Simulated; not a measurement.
# CaF$_{2}$: from supercell energies to defect levels (C interstitial)

The calculation used an electronic-structure code, DFT PBE, scalar-relativistic, plane waves, PAW. Settings: 420 eV cutoff, 2×2×2 k-mesh, Gaussian smearing of 0.01 eV, collinear spin in charge +1, +3 alone.

Host crystal, relaxed:

```yaml
crystal:
  lattice:
    - [0.00000, 2.75588, 2.75588]
    - [2.75588, 0.00000, 2.75588]
    - [2.75588, 2.75588, 0.00000]
  atoms:
    - { symbol: Ca, position: [0.00000, 0.00000, 0.00000] }
    - { symbol: F, position: [0.75000, 0.75000, 0.75000] }
    - { symbol: F, position: [0.25000, 0.25000, 0.25000] }
```

The C interstitial was set at (0.500, 0.500, 0.500) of the host cell, in a supercell of 24 sites (335 Å³), relaxed at fixed cell in each charge q, from a start with the atoms near it displaced at random. In charges +3, +2, +1, 0 some atom moved by up to 1.0 Å, so the relaxed defect can differ in kind from the start: near the site, 8 F at 2.39 Å became 1 F at 1.35 Å, 2 F at 1.36 Å (charge +3); 2 F at 1.40 Å, 4 F at 2.45 Å, 2 Ca at 2.65 Å (charge +2); 2 F at 1.52 Å (charge +1); 2 F at 1.69 Å (charge 0). The host's Kohn–Sham gap is 7.14 eV and its static dielectric constant 8.7 (mean). For each charge: the supercell's free energy over the neutral one with q electrons exchanged at the valence band top, F(q) − F(0) + qE_v; the image-charge term; and the term that aligns the potential far from the defect with the host's.

| q | F(q) − F(0) + qE_v (eV) | image charge (eV) | alignment (eV) |
| --- | --- | --- | --- |
| +3 | -10.368 | 3.081 | -0.521 |
| +2 | -8.021 | 1.369 | 0.246 |
| +1 | -4.836 | 0.342 | 0.223 |
| 0 | 0.000 | 0.000 | 0.000 |

Add the terms and find the levels between neighbouring charges, ε(q/q′) = [A(q′) − A(q)]/(q − q′), with and without the two corrections.

A(q): -7.808 eV for +3, -6.406 eV for +2, -4.271 eV for +1, 0.000 eV for 0.
| level | corrected (eV over E_v) | uncorrected (eV) |
| --- | --- | --- |
| (+3/+2) | 1.40 | 2.35 |
| (+2/+1) | 2.13 | 3.19 |
| (+1/0) | 4.27 | 4.84 |

As a check, a point charge in a simple cubic cell of this volume has q²αe²/(2εL) = 0.336 q² eV (e² = 14.40 eV Å, α = 2.837, L = 6.94 Å); the shape of the real cell can change it somewhat. The term grows as q², so it pushes donor levels down and acceptor levels up. The program doubts the alignment for q = +3, +2, +1, so levels beside it are uncertain by about that term.

Which of these charges is lowest with the Fermi level at the valence band top, at mid-gap and at the conduction band bottom?

The line A(q) + qE_F that lies lowest gives the charge: +3 at E_F = 0.00 eV, +1 at E_F = 3.57 eV, 0 at E_F = 7.14 eV. Charges beyond those computed could lie lower near the band edges.

The neutral defect forms at 9.01 eV with atoms taken from and returned to the elements. What are the formation energies at those three Fermi levels, and what share of sites would hold the defect at 1200 K with E_F at mid-gap, if the host still stood at that temperature?

E_f = E_f(0) + A(q) + qE_F = 1.20, 8.31, 9.01 eV. In the dilute limit the share is exp(−E_f/k_BT) = exp(−8.305/0.1034) = 1.3×10⁻³⁵, leaving out degeneracy and vibrational entropy. This is the C-rich limit; a poorer supply of C, or a competing compound of it, raises E_f. The small cell and the narrow Kohn–Sham gap leave errors of tenths of an eV or more, which change the share by orders of magnitude.

Carbon acts here as a multiple donor that binds fluorine more tightly as it is oxidised. The shortest C–F distances fall at every step, from 1.69 Å in the neutral state to about the length of an ordinary single bond in +3. Carbon is less electronegative than fluorine, so its 2p-derived states lie above the F 2p valence band and can be emptied. Those states are probably C–F antibonding in part, and losing their electrons lets neighbouring fluoride ions donate into carbon. The short contacts in +2 and +3 suggest fragments akin to difluorocarbene and the trifluoromethyl radical. In the neutral state the contacts are stretched and weak, which fits the high cost of placing carbon in a closed-shell ionic lattice.

The preference for +1 at mid-gap is plausible, whereas the narrow range of +2 is much less secure. A triplet neutral state, conceivable for weakly bound carbon, was not tested; if lower in energy, it would move the (+1/0) level down.

Cost: 8 of the runs behind this needed 2.5 s to 4.2 min of wall time each (median 18 s), on 1 to 4 threads of Intel Xeon Platinum 8259CL (Skylake/Cascade Lake) or virtual AMD Turin (Zen 5), where recorded. Of these: PBE single point (24 atoms), 4.6 s on 4 threads; PBE relaxation (4 runs, 25 atoms), 31 s to 4.2 min each on 4 threads. Launch command of the longest: `dft run input.yaml --threads 4 --pin off --max-ram 10240MiB --backend cpu --events-out ev --progress --plain --runs-dir out`. Each time covers all that its run computed. Some machines were shared, so the times are rough. The program was a development build.
